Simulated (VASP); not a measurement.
# ZrH (P4_2/mmc) in VASP: reference runs

Reference runs on ZrH: the cell as given and a disturbed copy.

All numbers are computed with VASP 6.6.1; they aren't measurements. Logs are shortened: lines on timing, memory, paths and dates and some standing lists are left out, and cuts for length are marked.

## Step 1: Starting point

The structure is tetragonal, space group P4_2/mmc (No. 131). The conventional cell has a = 3.243 Å, b = 3.243 Å, c = 4.948 Å, α = 90.00°, β = 90.00°, γ = 90.00°. Zr (site symmetry mmm) is surrounded by 4 H at 2.04 Å. H (site symmetry -4m2) has 4 Zr at 2.04 Å as nearest neighbours.

## Step 2: Single point, PBE

INCAR reads:

```
ALGO = Normal ; EDIFF = 1E-7
ENCUT = 520 ; GGA = PE
ISIF = 2 ; ISMEAR = -1
LASPH = T ; LCHARG = T
LELF = T ; LREAL = F
LVHAR = T ; LWAVE = F
NBANDS = 21 ; NELM = 80
PREC = Accurate ; SIGMA = 0.05
```

KPOINTS reads:

```
k-points
0
Gamma
  8 8 6
```

POSCAR reads:

```
ZrH
1.0
    3.2427916985      0.0000000000      0.0000000000
    0.0000000000      3.2427916985      0.0000000000
    0.0000000000      0.0000000000      4.9480000000
Zr H
2 2
Direct
    0.5000000000      0.0000000000      0.5000000000
    0.0000000000      0.5000000000      0.0000000000
    0.0000000000      0.0000000000      0.2500000000
    0.0000000000      0.0000000000      0.7500000000
```

Potentials or basis: VASP PAW PBE potentials, release 64 (Zr_sv, H).

Command:

```sh
$ cat potpaw_PBE.64/Zr_sv/POTCAR potpaw_PBE.64/H/POTCAR > POTCAR
$ mpirun -np 1 vasp_std > vasp.out
```

OUTCAR:

```text
EDIFF = 1E-7
   ENCUT = 520
   GGA = PE
   ISIF = 2
   ISMEAR = -1
   LASPH = T
   LREAL = F
   NELM = 80
   PREC = Accurate

 ion  position               nearest neighbor table
   1  0.500  0.000  0.500-   3 2.04   4 2.04   3 2.04   4 2.04   2 3.37   2 3.37   2 3.37   2 3.37
                             2 3.37   2 3.37   2 3.37   2 3.37
   2  0.000  0.500  0.000-   3 2.04   4 2.04   3 2.04   4 2.04   1 3.37   1 3.37   1 3.37   1 3.37
                             1 3.37   1 3.37   1 3.37   1 3.37
   3  0.000  0.000  0.250-   1 2.04   2 2.04   2 2.04   1 2.04
   4  0.000  0.000  0.750-   1 2.04   2 2.04   2 2.04   1 2.04

  LATTYP: Found a simple tetragonal cell.
 ALAT       =     3.2427916985
 C/A-ratio  =     1.5258457712

  Lattice vectors:

 A1 = (   3.2427916985,   0.0000000000,   0.0000000000)
 A2 = (   0.0000000000,   3.2427916985,   0.0000000000)
 A3 = (   0.0000000000,   0.0000000000,   4.9480000000)

Analysis of symmetry for initial positions (statically):
=====================================================================
 Subroutine PRICEL returns:
 Original cell was already a primitive cell.

 Routine SETGRP: Setting up the symmetry group for a
 simple tetragonal supercell.

 Subroutine GETGRP returns: Found 16 space group operations
 (whereof  8 operations were pure point group operations)
 out of a pool of 16 trial point group operations.

The static configuration has the point symmetry D_2h.
 The point group associated with its full space group is D_4h.

Analysis of symmetry for dynamics (positions and initial velocities):
=====================================================================
 Subroutine PRICEL returns:
 Original cell was already a primitive cell.

 Routine SETGRP: Setting up the symmetry group for a
 simple tetragonal supercell.

 Subroutine GETGRP returns: Found 16 space group operations
 (whereof  8 operations were pure point group operations)
 out of a pool of 16 trial point group operations.

The dynamic configuration has the point symmetry D_2h.
 The point group associated with its full space group is D_4h.

 Subroutine INISYM returns: Found 16 space group operations
 (whereof  8 operations are pure point group operations),
 and found     1 'primitive' translations

----------------------------------------------------------------------------------------

                                     Primitive cell

  volume of cell :      52.0317

[... 112 lines left out ...]
   ISPIN  =      1    spin polarized calculation?
   LNONCOLLINEAR =      F non collinear calculations
   LSORBIT =      F    spin-orbit coupling
   LASPH  =      T    aspherical Exc in radial PAW
   ENCUT  =  520.0 eV  38.22 Ry    6.18 a.u.   6.03  6.03  9.20*2*pi/ulx,y,z
   NELM   =     80;   NELMIN=  2; NELMDL= -5     # of ELM steps
   EDIFF  = 0.1E-06   stopping-criterion for ELM
   LREAL  =      F    real-space projection
   EDIFFG = 0.1E-05   stopping-criterion for IOM
   NSW    =      0    number of steps for IOM
   IBRION =     -1    ionic relax: 0-MD 1-quasi-New 2-CG
   NFREE  =      0    steps in history (QN), initial steepest desc. (CG)
   ISIF   =      2    stress and relaxation
   ISYM   =      2    0-nonsym 1-usesym 2-fastsym
   POTIM  = 0.5000    time-step for ionic-motion
   TEBEG  =    0.0;   TEEND  =   0.0 temperature during run
   PSTRESS=    0.0 pullay stress
   NELECT =      26.0000    total number of electrons
   NUPDOWN=      -1.0000    fix difference up-down
   EMIN   =  10.00;   EMAX   =-10.00  energy-range for DOS
   EFERMI =   0.00;   METHOD = LEGACY
   ISMEAR =    -1;   SIGMA  =   0.05  broadening in eV -4-tet -1-fermi 0-gaus
   EFERMI_NEDOS =   21; number of points for ismear=-14 and -15
   IALGO  =     38    algorithm
   IMIX   =      4    mixing-type and parameters
     AMIX     =   0.40;   BMIX     =  1.00
     AMIX_MAG =   1.60;   BMIX_MAG =  1.00
  volume/ion in A,a.u.               =      13.01        87.78
  Fermi-wavevector in a.u.,A,eV,Ry     =   1.299102  2.454947 22.962100  1.687667
  Thomas-Fermi vector in A             =   2.430388
   LORBIT       =      0    0 simple, 1 ext, 2 COOP (PROOUT), +10 PAW based schemes
   GGA     = PE    functional components
   LHFCALC =     F    Hartree Fock is set to
   AEXX    =    0.0000 exact exchange contribution
   IVDW    =     0    specifies the selected vdW correction
   LEPSILON=     F    determine dielectric tensor
   LRPA    =     F    only Hartree local field effects (RPA)
 non-spin polarized calculation
  energy-cutoff  :      520.00
  volume of cell :       52.03
 maximum number of plane-waves:      1426
   NGX = 13   NGY = 13   NGZ = 19

 number of electron      25.9999998 magnetization

 Free energy of the ion-electron system (eV)
  ---------------------------------------------------
  ext. energy  EPLUGINS =         0.00000000
  ---------------------------------------------------
  free energy    TOTEN  =       -25.53735534 eV

  energy without entropy =      -25.52011391  energy(sigma->0) =      -25.52873462

 E-fermi :   8.2384     XC(G=0): -11.0319

 val. band max:        8.2379721259   @ k =   0.1250   0.0000   0.5000
 cond. band min:       8.2685262191   @ k =   0.5000   0.1250   0.1667
 fundamental gap:      0.0305540932
 Fermi energy:         8.2384258457

 k-point     1 :       0.0000    0.0000    0.0000
  band No.  band energies     occupation
      1     -40.6957      2.00000
      2     -40.5892      2.00000
      3     -19.0559      2.00000
      4     -18.5698      2.00000
      5     -18.5698      2.00000
      6     -18.3625      2.00000
[... 949 lines left out ...]
     20      13.6164      0.00000
     21      16.0544      0.00000

 [... further k-points ...]
[... 5 lines left out ...]
  --------------------------------------------------------------------------------------
  -------------------------------------------------------------------------------------
  Total        0.1484816      0.1484816      0.6433827     -0.0000000      0.0000000      0.0000000
  in kB        4.5720971      4.5720971     19.8112616     -0.0000000      0.0000000      0.0000000
  external PRESSURE =       9.6518186 kB  Pullay stress =       0.0000000 kB

 VOLUME and BASIS-vectors are now :
 -----------------------------------------------------------------------------
  energy-cutoff  :      520.00
  volume of cell :       52.03
      direct lattice vectors                 reciprocal lattice vectors
     3.242791699  0.000000000  0.000000000     0.308376267  0.000000000  0.000000000
     0.000000000  3.242791699  0.000000000     0.000000000  0.308376267  0.000000000
     0.000000000  0.000000000  4.948000000     0.000000000  0.000000000  0.202101859

 POSITION                                       TOTAL-FORCE (eV/Angst)
 -----------------------------------------------------------------------------------
      1.62140      0.00000      2.47400        -0.000000      0.000000     -0.000000
      0.00000      1.62140      0.00000        -0.000000      0.000000     -0.000000
      0.00000      0.00000      1.23700         0.000000     -0.000000      0.000000
      0.00000      0.00000      3.71100        -0.000000      0.000000     -0.000000
 -----------------------------------------------------------------------------------
    total drift:                                0.000000      0.000000     -0.000000

  FREE ENERGIE OF THE ION-ELECTRON SYSTEM (eV)
  ---------------------------------------------------
  free  energy   TOTEN  =       -25.5373553427 eV

  energy  without entropy=      -25.5201139051  energy(sigma->0) =      -25.52873462
```

OSZICAR:

```text
N       E                     dE             d eps       ncg     rms          rms(c)
DAV:   1     0.219221620235E+03    0.21922E+03   -0.14040E+04  2520   0.122E+03
DAV:   2    -0.103948359557E+02   -0.22962E+03   -0.22420E+03  2849   0.357E+02
DAV:   3    -0.271945738721E+02   -0.16800E+02   -0.16617E+02  4761   0.699E+01
DAV:   4    -0.275902948409E+02   -0.39572E+00   -0.39516E+00  3077   0.115E+01
DAV:   5    -0.276020440677E+02   -0.11749E-01   -0.11748E-01  3841   0.133E+00    0.194E+01
DAV:   6    -0.258377703483E+02    0.17643E+01   -0.25280E+00  2898   0.103E+01    0.739E+00
DAV:   7    -0.255247745158E+02    0.31300E+00   -0.13905E+00  3460   0.664E+00    0.114E+00
DAV:   8    -0.255370661082E+02   -0.12292E-01   -0.14305E-01  3248   0.209E+00    0.597E-01
DAV:   9    -0.255376418038E+02   -0.57570E-03   -0.74211E-03  3254   0.653E-01    0.120E-01
DAV:  10    -0.255373634964E+02    0.27831E-03   -0.44766E-04  3134   0.112E-01    0.531E-02
DAV:  11    -0.255373571899E+02    0.63065E-05   -0.41637E-05  3173   0.508E-02    0.757E-03
DAV:  12    -0.255373561483E+02    0.10416E-05   -0.37068E-06  3900   0.111E-02    0.231E-03
DAV:  13    -0.255373554791E+02    0.66926E-06   -0.20698E-07  2485   0.240E-03    0.206E-03
DAV:  14    -0.255373553656E+02    0.11350E-06   -0.28452E-08  1755   0.135E-03    0.472E-04
DAV:  15    -0.255373553427E+02    0.22842E-07   -0.31440E-09  1610   0.504E-04
   1 F= -.25537355E+02 E0= -.25528735E+02  d E =-.172414E-01
```

stdout:

```text
POSCAR found type information on POSCAR ZrH
 POSCAR found :  2 types and       4 ions
 scaLAPACK will be used
 LDA part: xc-table for (Slater+PW92), standard interpolation
 POSCAR, INCAR and KPOINTS ok, starting setup
 FFT: planning ... GRIDC
 FFT: planning ... GRID_SOFT
 FFT: planning ... GRID
 WAVECAR not read
 entering main loop
```

Run time: 49 s. Hardware: 1 thread of Intel Xeon Platinum 8488C (Sapphire Rapids), shared host; peak memory 0.19 GiB.

What came out:

```yaml
Free_energy: -25.5374 eV
Pressure: 1.0 GPa
Band_gap_on_the_k_mesh: none (metal or under the smearing width)
```

Stress tensor (GPa, compression positive):
```
0.46 0.00 0.00
0.00 0.46 0.00
0.00 0.00 1.98
```

## Step 3: Single point, PBE (atoms moved at random, drawn with an rms of 0.05 Å)

INCAR reads:

```
ALGO = Normal
EDIFF = 1E-7
ENCUT = 520
GGA = PE
ISIF = 2
ISMEAR = -1
LASPH = True
LCHARG = False
LREAL = False
LWAVE = False
NBANDS = 21
NELM = 80
PREC = Accurate
SIGMA = 0.05
```

KPOINTS is that of step 2.

POSCAR reads:

```
ZrH
1.0
    3.2427916985      0.0000000000      0.0000000000
    0.0000000000      3.2427916985      0.0000000000
    0.0000000000      0.0000000000      4.9480000000
Zr H
2 2
Direct
    0.5070100000      0.0080040000      0.4913320000
   -0.0062170000      0.4801790000     -0.0028510000
   -0.0043630000     -0.0011720000      0.2602110000
   -0.0140320000     -0.0054580000      0.7537820000
```

Potentials or basis: VASP PAW PBE potentials, release 64 (Zr_sv, H).

Command:

```sh
$ cat potpaw_PBE.64/Zr_sv/POTCAR potpaw_PBE.64/H/POTCAR > POTCAR
$ mpirun -np 1 vasp_std > vasp.out
```

OUTCAR:

```text
EDIFF = 1E-7
   ENCUT = 520
   GGA = PE
   ISIF = 2
   ISMEAR = -1
   LASPH = True
   LREAL = False
   NELM = 80
   PREC = Accurate

 ion  position               nearest neighbor table
   1  0.507  0.008  0.491-   3 1.95   3 2.01   4 2.02   4 2.13   2 3.29   2 3.33   2 3.33   2 3.37
                             2 3.38   2 3.42   2 3.42   2 3.46
   2  0.994  0.480  0.997-   4 1.98   3 2.03   4 2.06   3 2.13   1 3.29   1 3.33   1 3.33   1 3.37
                             1 3.38   1 3.42   1 3.42   1 3.46
   3  0.996  0.999  0.260-   1 1.95   1 2.01   2 2.03   2 2.13
   4  0.986  0.995  0.754-   2 1.98   1 2.02   2 2.06   1 2.13

  LATTYP: Found a simple tetragonal cell.
 ALAT       =     3.2427916985
 C/A-ratio  =     1.5258457712

  Lattice vectors:

 A1 = (   3.2427916985,   0.0000000000,   0.0000000000)
 A2 = (   0.0000000000,   3.2427916985,   0.0000000000)
 A3 = (   0.0000000000,   0.0000000000,   4.9480000000)

Analysis of symmetry for initial positions (statically):
=====================================================================
 Subroutine PRICEL returns:
 Original cell was already a primitive cell.

 Routine SETGRP: Setting up the symmetry group for a
 simple tetragonal supercell.

 Subroutine GETGRP returns: Found  1 space group operations
 (whereof  1 operations were pure point group operations)
 out of a pool of 16 trial point group operations.

The static configuration has the point symmetry C_1 .

Analysis of symmetry for dynamics (positions and initial velocities):
=====================================================================
 Subroutine PRICEL returns:
 Original cell was already a primitive cell.

 Routine SETGRP: Setting up the symmetry group for a
 simple tetragonal supercell.

[... 142 lines left out ...]
   POTIM  = 0.5000    time-step for ionic-motion
   TEBEG  =    0.0;   TEEND  =   0.0 temperature during run
   PSTRESS=    0.0 pullay stress
   NELECT =      26.0000    total number of electrons
   NUPDOWN=      -1.0000    fix difference up-down
   EMIN   =  10.00;   EMAX   =-10.00  energy-range for DOS
   EFERMI =   0.00;   METHOD = LEGACY
   ISMEAR =    -1;   SIGMA  =   0.05  broadening in eV -4-tet -1-fermi 0-gaus
   EFERMI_NEDOS =   21; number of points for ismear=-14 and -15
   IALGO  =     38    algorithm
   IMIX   =      4    mixing-type and parameters
     AMIX     =   0.40;   BMIX     =  1.00
     AMIX_MAG =   1.60;   BMIX_MAG =  1.00
  volume/ion in A,a.u.               =      13.01        87.78
  Fermi-wavevector in a.u.,A,eV,Ry     =   1.299102  2.454947 22.962100  1.687667
  Thomas-Fermi vector in A             =   2.430388
   LORBIT       =      0    0 simple, 1 ext, 2 COOP (PROOUT), +10 PAW based schemes
   GGA     = PE    functional components
   LHFCALC =     F    Hartree Fock is set to
   AEXX    =    0.0000 exact exchange contribution
   IVDW    =     0    specifies the selected vdW correction
   LEPSILON=     F    determine dielectric tensor
   LRPA    =     F    only Hartree local field effects (RPA)
 non-spin polarized calculation
  energy-cutoff  :      520.00
  volume of cell :       52.03
 maximum number of plane-waves:      1426
   NGX = 13   NGY = 13   NGZ = 19

 number of electron      26.0000000 magnetization

 Free energy of the ion-electron system (eV)
  ---------------------------------------------------
  ext. energy  EPLUGINS =         0.00000000
  ---------------------------------------------------
  free energy    TOTEN  =       -25.47957939 eV

  energy without entropy =      -25.46253012  energy(sigma->0) =      -25.47105476

 E-fermi :   8.2387     XC(G=0): -11.0288

 val. band max:        8.2386299768   @ k =   0.3750   0.2500   0.5000
 cond. band min:       8.2402710713   @ k =  -0.3750   0.2500   0.5000
 fundamental gap:      0.0016410945
 Fermi energy:         8.2386590295

 k-point     1 :       0.0000    0.0000    0.0000
  band No.  band energies     occupation
      1     -40.6936      2.00000
      2     -40.5840      2.00000
      3     -19.0587      2.00000
      4     -18.5698      2.00000
      5     -18.5672      2.00000
      6     -18.3574      2.00000
[... 949 lines left out ...]
     20      13.2182      0.00000
     21      15.0039      0.00000

 [... further k-points ...]
[... 5 lines left out ...]
  --------------------------------------------------------------------------------------
  -------------------------------------------------------------------------------------
  Total        0.5082077      0.0767886      0.7865789      0.0017431      0.0420616      0.0338174
  in kB       15.6489081      2.3645015     24.2206104      0.0536746      1.2951764      1.0413181
  external PRESSURE =      14.0780067 kB  Pullay stress =       0.0000000 kB

 VOLUME and BASIS-vectors are now :
 -----------------------------------------------------------------------------
  energy-cutoff  :      520.00
  volume of cell :       52.03
      direct lattice vectors                 reciprocal lattice vectors
     3.242791699  0.000000000  0.000000000     0.308376267  0.000000000  0.000000000
     0.000000000  3.242791699  0.000000000     0.000000000  0.308376267  0.000000000
     0.000000000  0.000000000  4.948000000     0.000000000  0.000000000  0.202101859

 POSITION                                       TOTAL-FORCE (eV/Angst)
 -----------------------------------------------------------------------------------
      1.64413      0.02596      2.43111        -0.502389     -0.236931      0.469337
      3.22263      1.55712      4.93389         0.061985      0.562931      0.180600
      3.22864      3.23899      1.28752         0.196559     -0.162729     -0.430722
      3.19729      3.22509      3.72971         0.243846     -0.163270     -0.219214
 -----------------------------------------------------------------------------------
    total drift:                                0.000021     -0.000010      0.000021

  FREE ENERGIE OF THE ION-ELECTRON SYSTEM (eV)
  ---------------------------------------------------
  free  energy   TOTEN  =       -25.4795793893 eV

  energy  without entropy=      -25.4625301249  energy(sigma->0) =      -25.47105476
```

OSZICAR:

```text
N       E                     dE             d eps       ncg     rms          rms(c)
DAV:   1     0.216224906307E+03    0.21622E+03   -0.14020E+04  8232   0.122E+03
DAV:   2    -0.106320164428E+02   -0.22686E+03   -0.22154E+03  9351   0.356E+02
DAV:   3    -0.271682432486E+02   -0.16536E+02   -0.16394E+02 15516   0.699E+01
DAV:   4    -0.275329179179E+02   -0.36467E+00   -0.36414E+00 10014   0.112E+01
DAV:   5    -0.275430151602E+02   -0.10097E-01   -0.10096E-01 12699   0.128E+00    0.196E+01
DAV:   6    -0.257801155781E+02    0.17629E+01   -0.25303E+00  9659   0.103E+01    0.745E+00
DAV:   7    -0.254672840030E+02    0.31283E+00   -0.13960E+00 11528   0.667E+00    0.115E+00
DAV:   8    -0.254793327577E+02   -0.12049E-01   -0.14440E-01 10903   0.205E+00    0.730E-01
DAV:   9    -0.254798225810E+02   -0.48982E-03   -0.18340E-02 11764   0.104E+00    0.288E-01
DAV:  10    -0.254796621950E+02    0.16039E-03   -0.25851E-03 10088   0.388E-01    0.782E-02
DAV:  11    -0.254795797639E+02    0.82431E-04   -0.17038E-04 10071   0.956E-02    0.284E-02
DAV:  12    -0.254795808264E+02   -0.10625E-05   -0.19430E-05 11499   0.353E-02    0.369E-03
DAV:  13    -0.254795797845E+02    0.10418E-05   -0.11125E-06 11267   0.639E-03    0.151E-03
DAV:  14    -0.254795794611E+02    0.32344E-06   -0.41090E-08  6421   0.141E-03    0.883E-04
DAV:  15    -0.254795793893E+02    0.71804E-07   -0.96993E-09  5381   0.813E-04
   1 F= -.25479579E+02 E0= -.25471055E+02  d E =-.170493E-01
```

stdout:

```text
POSCAR found type information on POSCAR ZrH
 POSCAR found :  2 types and       4 ions
 scaLAPACK will be used
 LDA part: xc-table for (Slater+PW92), standard interpolation
 POSCAR, INCAR and KPOINTS ok, starting setup
 FFT: planning ... GRIDC
 FFT: planning ... GRID_SOFT
 FFT: planning ... GRID
 WAVECAR not read
 entering main loop
```

Wall time 1.7 min (1 thread of Intel Xeon Platinum 8488C (Sapphire Rapids), shared host); peak memory 0.29 GiB.

What came out:

- Free energy: -25.4796 eV
- Pressure: 1.4 GPa
- Largest force: 0.727 eV/Å
- Band gap on the k mesh: none (metal or under the smearing width)

Forces on the atoms (eV/Å):
```
Zr  -0.502 -0.237  0.469
Zr   0.062  0.563  0.181
H    0.197 -0.163 -0.431
H    0.244 -0.163 -0.219
```

Stress tensor (GPa, compression positive):
```
1.56 0.01 0.10
0.01 0.24 0.13
0.10 0.13 2.42
```
